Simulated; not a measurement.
Input, command and steps of a relaxation.

```yaml
crystal:
  lattice:
    - [5.6857209966, 0.0, 0.0]
    - [0.0, 6.1073457967, 0.0]
    - [0.0, 0.0, 2.8338132468]
  atoms:
    - { symbol: Ge, position: [0.164618765, 0.6287111499, 0.0] }
    - { symbol: Ge, position: [0.835381235, 0.3712888501, 0.0] }
    - { symbol: Ge, position: [0.335381235, 0.1287111499, 0.5] }
    - { symbol: Ge, position: [0.664618765, 0.8712888501, 0.5] }
    - { symbol: Pt, position: [0.0, 0.0, 0.0] }
    - { symbol: Pt, position: [0.5, 0.5, 0.5] }
basis:
  ecutwfc: 420
kpoints:
  mp_grid: { grid: [6, 6, 12] }
hamiltonian:
  xc: pbesol
scf:
  occupations: { method: gaussian, width: 0.1 }
output:
  forces: true
  stress: true
  eigenvalues: true
relax:
  adjacent_minimum: "off"
  f_tol: 0.01
  max_steps: 30
  cell: { stress_tol: 0.1, fix: [volume] }
```

```bash
dft run input.yaml --threads 1 --pin off --max-ram 2560MiB --backend cpu --events-out ev --progress --plain --runs-dir out
```

Level of theory: DFT PBEsol, scalar-relativistic, plane waves, PAW.

The volume is held at 0.94 times that of the relaxed cell.

Of 4 frames 3 are shown, positions in Å and forces in eV/Å; the SCF threshold varies from step to step. Steps run on the plane waves of an earlier cell, with a Pulay correction in the pressure. The basis is chosen afresh for the last frame, the zero of the energies, and at times for earlier ones too; energy and pressure step there, also at an unchanged geometry.

```xyz
6
Lattice="5.6857 0.0000 0.0000 0.0000 6.1073 0.0000 0.0000 0.0000 2.8338" Properties=species:S:1:pos:R:3:forces:R:3 pbc="T T T" step=1 free_energy_over_end_meV_per_atom=0.77 pressure_GPa=9.62
Ge    0.9360    3.8398    0.0000   -0.1070   -0.0221    0.0000
Ge    4.7497    2.2676    0.0000    0.1070    0.0221    0.0000
Ge    1.9069    0.7861    1.4169    0.1070   -0.0221    0.0000
Ge    3.7788    5.3213    1.4169   -0.1070    0.0221    0.0000
Pt    0.0000    0.0000    0.0000    0.0000    0.0000    0.0000
Pt    2.8429    3.0537    1.4169    0.0000    0.0000    0.0000
6
Lattice="5.7087 0.0000 0.0000 0.0000 6.1206 0.0000 0.0000 0.0000 2.8163" Properties=species:S:1:pos:R:3:forces:R:3 pbc="T T T" step=2 free_energy_over_end_meV_per_atom=0.03 pressure_GPa=9.21
Ge    0.9316    3.8474    0.0000   -0.0306    0.0089    0.0000
Ge    4.7771    2.2732    0.0000    0.0306   -0.0089    0.0000
Ge    1.9228    0.7871    1.4082    0.0306    0.0089    0.0000
Ge    3.7859    5.3335    1.4082   -0.0306   -0.0089    0.0000
Pt    0.0000    0.0000    0.0000    0.0000    0.0000    0.0000
Pt    2.8543    3.0603    1.4082    0.0000    0.0000    0.0000
6
Lattice="5.7072 0.0000 0.0000 0.0000 6.1239 0.0000 0.0000 0.0000 2.8155" Properties=species:S:1:pos:R:3:forces:R:3 pbc="T T T" step=4 free_energy_over_end_meV_per_atom=0.00 pressure_GPa=9.15
Ge    0.9284    3.8512    0.0000    0.0054   -0.0026    0.0000
Ge    4.7788    2.2727    0.0000   -0.0054    0.0026    0.0000
Ge    1.9252    0.7893    1.4078   -0.0054   -0.0026    0.0000
Ge    3.7821    5.3347    1.4078    0.0054    0.0026    0.0000
Pt    0.0000    0.0000    0.0000    0.0000    0.0000    0.0000
Pt    2.8536    3.0620    1.4078    0.0000    0.0000    0.0000
```

The run took 2.4 min on 1 thread of Arm Neoverse V2 (shared host), peak memory 0.68 GiB.

Spin–orbit coupling is left out, which can shift energies with elements as heavy as these.